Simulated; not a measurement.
# How much do the gradients of CaO with Ni replacing Ca depend on the method?

Cell: a supercell of CaO (rock salt type, Fm-3m) built from a Materials Project structure (computed, not necessarily an observed phase), with the ions relaxed around the defect (PBE).

```yaml
crystal:
  lattice:
    - [0.00000, 7.21067, 7.21067]
    - [7.21067, 0.00000, 7.21067]
    - [7.21067, 7.21067, 0.00000]
  atoms:
    - { symbol: Ni, position: [0.00000, 0.00000, 0.00000] }
    - { symbol: Ca, position: [0.00000, 0.00000, 0.32963] }
    - { symbol: Ca, position: [0.00000, 0.00000, 0.67037] }
    - { symbol: Ca, position: [0.00000, 0.32963, 0.00000] }
    - { symbol: Ca, position: [0.00009, 0.33330, 0.33330] }
    - { symbol: Ca, position: [0.00000, 0.32963, 0.67037] }
    - { symbol: Ca, position: [0.00000, 0.67037, 0.00000] }
    - { symbol: Ca, position: [0.00000, 0.67037, 0.32963] }
    - { symbol: Ca, position: [0.99991, 0.66670, 0.66670] }
    - { symbol: Ca, position: [0.32963, 0.00000, 0.00000] }
    - { symbol: Ca, position: [0.33330, 0.00009, 0.33330] }
    - { symbol: Ca, position: [0.32963, 0.00000, 0.67037] }
    - { symbol: Ca, position: [0.33330, 0.33330, 0.00009] }
    - { symbol: Ca, position: [0.33330, 0.33330, 0.33330] }
    - { symbol: Ca, position: [0.33341, 0.33341, 0.66659] }
    - { symbol: Ca, position: [0.32963, 0.67037, 0.00000] }
    - { symbol: Ca, position: [0.33341, 0.66659, 0.33341] }
    - { symbol: Ca, position: [0.33341, 0.66659, 0.66659] }
    - { symbol: Ca, position: [0.67037, 0.00000, 0.00000] }
    - { symbol: Ca, position: [0.67037, 0.00000, 0.32963] }
    - { symbol: Ca, position: [0.66670, 0.99991, 0.66670] }
    - { symbol: Ca, position: [0.67037, 0.32963, 0.00000] }
    - { symbol: Ca, position: [0.66659, 0.33341, 0.33341] }
    - { symbol: Ca, position: [0.66659, 0.33341, 0.66659] }
    - { symbol: Ca, position: [0.66670, 0.66670, 0.99991] }
    - { symbol: Ca, position: [0.66659, 0.66659, 0.33341] }
    - { symbol: Ca, position: [0.66670, 0.66670, 0.66670] }
    - { symbol: O, position: [0.16647, 0.16647, 0.16647] }
    - { symbol: O, position: [0.16647, 0.16647, 0.50059] }
    - { symbol: O, position: [0.16128, 0.16128, 0.83872] }
    - { symbol: O, position: [0.16647, 0.50059, 0.16647] }
    - { symbol: O, position: [0.16763, 0.50000, 0.50000] }
    - { symbol: O, position: [0.16763, 0.50000, 0.83237] }
    - { symbol: O, position: [0.16128, 0.83872, 0.16128] }
    - { symbol: O, position: [0.16763, 0.83237, 0.50000] }
    - { symbol: O, position: [0.16128, 0.83872, 0.83872] }
    - { symbol: O, position: [0.50059, 0.16647, 0.16647] }
    - { symbol: O, position: [0.50000, 0.16763, 0.50000] }
    - { symbol: O, position: [0.50000, 0.16763, 0.83237] }
    - { symbol: O, position: [0.50000, 0.50000, 0.16763] }
    - { symbol: O, position: [0.50000, 0.50000, 0.50000] }
    - { symbol: O, position: [0.50000, 0.50000, 0.83237] }
    - { symbol: O, position: [0.50000, 0.83237, 0.16763] }
    - { symbol: O, position: [0.50000, 0.83237, 0.50000] }
    - { symbol: O, position: [0.49941, 0.83353, 0.83353] }
    - { symbol: O, position: [0.83872, 0.16128, 0.16128] }
    - { symbol: O, position: [0.83237, 0.16763, 0.50000] }
    - { symbol: O, position: [0.83872, 0.16128, 0.83872] }
    - { symbol: O, position: [0.83237, 0.50000, 0.16763] }
    - { symbol: O, position: [0.83237, 0.50000, 0.50000] }
    - { symbol: O, position: [0.83353, 0.49941, 0.83353] }
    - { symbol: O, position: [0.83872, 0.83872, 0.16128] }
    - { symbol: O, position: [0.83353, 0.83353, 0.49941] }
    - { symbol: O, position: [0.83353, 0.83353, 0.83353] }
```

Sites (sets of like atoms) are named by element and the number of their first atom in this list.

First run. The numbers come from a DFT calculation (PBE, plane waves and PAW, scalar-relativistic, collinear spin, 420 eV cutoff, Γ-centred 2×2×2 k-points, Fermi–Dirac smearing 0.01 eV). Start moments as typed (μB): 2 on each Ni, none on the rest.

| site | atom | V_zz (10²¹ V/m²) | η | m (μB) |
| --- | --- | --- | --- | --- |
| Ni | 1 | 0.00 | – | 1.54 |
| Ca2 | 2 | 0.58 | 0.53 | 0.00 |
| Ca15 | 15 | 1.43 | 0.00 | 0.00 |
| O28 | 28 | -0.073 | 0.00 | 0.00 |
| O30 | 30 | 5.28 | 0.00 | 0.07 |
| O32 | 32 | 0.31 | 0.44 | 0.00 |

Second run. The same atoms and settings, except that a Hubbard term is added (U = 6.0 eV on Ni d).

(1) What does the second run give?

## Answers

(1) 

```csv
site,atom,V_zz,η,change of V_zz,m (μB)
Ni,1,0.00,–,0.00,1.74
Ca2,2,0.56,0.54,-0.02,0.00
Ca15,15,1.34,0.00,-0.09,0.00
O28,28,-0.057,0.00,+0.02,0.00
O30,30,4.43,0.00,-0.85,0.03
O32,32,0.30,0.43,-0.01,0.00
```

The largest change of V_zz is on O30, from 5.28 to 4.43. In per cent, |V_zz| changes by -6 to -4 on Ca, -16 on O (all sites that start above 0.5). Other sites with |V_zz| of 0.02 or less aren't listed.

The defect repeats with the cell of 54 atoms, so it feels its images: sites between two images don't show the values beside a lone defect, and zeros or small values of η there can come from the images' arrangement. The relaxation keeps the site symmetry m-3m of the start, so the impurity can't leave its site; a start off the site could end lower.

Of two timed runs behind this (inputs of 54 atoms), the shorter took 3 min of wall time and the longer 5.2 min, on 4 threads of AMD EPYC 7R43 (Zen 3). Launch command: `dft run input.yaml --threads 4 --pin off --max-ram 8192MiB --backend cpu --events-out ev --progress --plain --runs-dir out`. The hosts were shared, so the times are rough. The program was a development build.
